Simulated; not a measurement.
Polymorphs and borrowed structures of Al3GaN4

Al3GaN4 was placed in 7 structures, taken from a database of computed structures, borrowed from other compounds or built from prototypes, and relaxed with PBEsol and then r2SCAN+rVV10, symmetry kept. Energies are static, from a final single point; gaps are the least over its mesh and special points. Computed values for non-magnetic cells; some structures come from databases, others from prototypes and may be hypothetical.

| start | ends in | volume (Å³/atom) | energy, r2SCAN+rVV10 (meV/atom) | gap, r2SCAN+rVV10 (eV) | shaken (PBEsol) |
| --- | --- | --- | --- | --- | --- |
| database cell Pm (8 atoms) | Pm | 10.60 | 0 | 4.14 | returns (8 atoms) |
| database cell P-43m (8 atoms) | P-43m | 10.61 | 16 | 3.97 | returns (8 atoms) |
| Mg3ZnO4 type (No. 166) | R-3m | 8.49 | 236 | 3.88 | returns (8 atoms) |
| Mn3CdTe4 type (No. 160) | R3m | 10.62 | 19 | 3.50 | returns (8 atoms) |
| Ca3CdO4 type (No. 123) | P4/mmm | 8.50 | 241 | 3.20 | returns (8 atoms) |
| Na3PSe4 type (No. 217) | I-43m | 9.16 | 1372 | 1.77 | falls 1006 meV |
| Mg3NiO4 type (No. 221) | Pm-3m | 8.51 | 248 | 2.54 | returns (8 atoms) |

Energies count from the lowest cell; the last column tells what a randomly displaced small cell does when relaxed without symmetry, which tests only the distortions that fit it.

Of the symmetric cells the lowest is the one started from database cell Pm (8 atoms), which ends in Pm (No. 6), 16 meV an atom below the next (database cell P-43m (8 atoms)). Other structures, not tried here, could lie lower.

The cells shaken are PBEsol's, whose volumes can differ from those tabled by ten per cent. The falls are PBEsol's, in meV an atom on the shaken cell's own mesh; a cell that falls isn't a minimum, and its place in the table may change once it distorts.

The cells in order of energy (the first three):
- database cell Pm (8 atoms): Pm, 10.60 Å³ an atom. Al is surrounded by 4 N at 1.87–1.90 Å; Al is surrounded by 4 N at 1.89–1.90 Å; Ga is surrounded by 4 N at 1.93–1.96 Å; N is surrounded by 3 Al at 1.89 Å and 1 Ga at 1.96 Å; N is surrounded by 4 Al at 1.90 Å; N is surrounded by 2 Al at 1.87–1.89 Å and 2 Ga at 1.93 Å; N is surrounded by 3 Al at 1.88–1.90 Å and 1 Ga at 1.94 Å.
- database cell P-43m (8 atoms): P-43m, 10.61 Å³ an atom. Al is surrounded by 4 N at 1.89 Å; Ga is surrounded by 4 N at 1.95 Å; N is surrounded by 3 Al at 1.89 Å and 1 Ga at 1.95 Å.
- Mn3CdTe4 type (No. 160): R3m, 10.62 Å³ an atom. Al has 4 N at 1.89 Å; Al has 4 N at 1.89–1.90 Å; Al has 4 N at 1.88–1.90 Å; Ga has 4 N at 1.92–1.95 Å; N has 3 Al at 1.89 Å and 1 Ga at 1.95 Å; N has 4 Al at 1.89–1.90 Å; N has 1 Al at 1.88 Å and 3 Ga at 1.92 Å.

The lowest symmetric cell:
```yaml
crystal:
  lattice:
    - [5.03082, 0.00000, -0.00001]
    - [0.00000, 3.12076, 0.00000]
    - [-0.00336, 0.00000, 5.40297]
  atoms:
    - { symbol: Al, position: [0.50027, 0.50000, 0.16729] }
    - { symbol: Al, position: [0.00072, 0.50000, 0.83491] }
    - { symbol: Al, position: [0.00102, 0.00000, 0.33163] }
    - { symbol: Ga, position: [0.49944, 0.00000, 0.66619] }
    - { symbol: N, position: [0.11072, 0.00000, 0.66631] }
    - { symbol: N, position: [0.12266, 0.50000, 0.16713] }
    - { symbol: N, position: [0.62537, 0.50000, 0.84062] }
    - { symbol: N, position: [0.62340, 0.00000, 0.32592] }
```

The runs are scalar-relativistic, without spin-orbit coupling.

Wall times with 8 atoms in the input: r2SCAN+rVV10 single point (7 runs), 3.4 to 47 s each; PBEsol relaxation (14 runs), 2.7 s to 2.4 min each; r2SCAN+rVV10 relaxation (7 runs), 9.9 s to 2 min each. They ran on 4 threads of various Arm Neoverse and Intel Xeon processors. Launch command: `dft run input.yaml --threads 4 --pin off --max-ram 4608MiB --backend cpu --events-out ev --progress --plain --runs-dir out`. The times give a sense of scale, and aren't a controlled comparison. The hosts were shared, so the times are rough. The program was a development build.
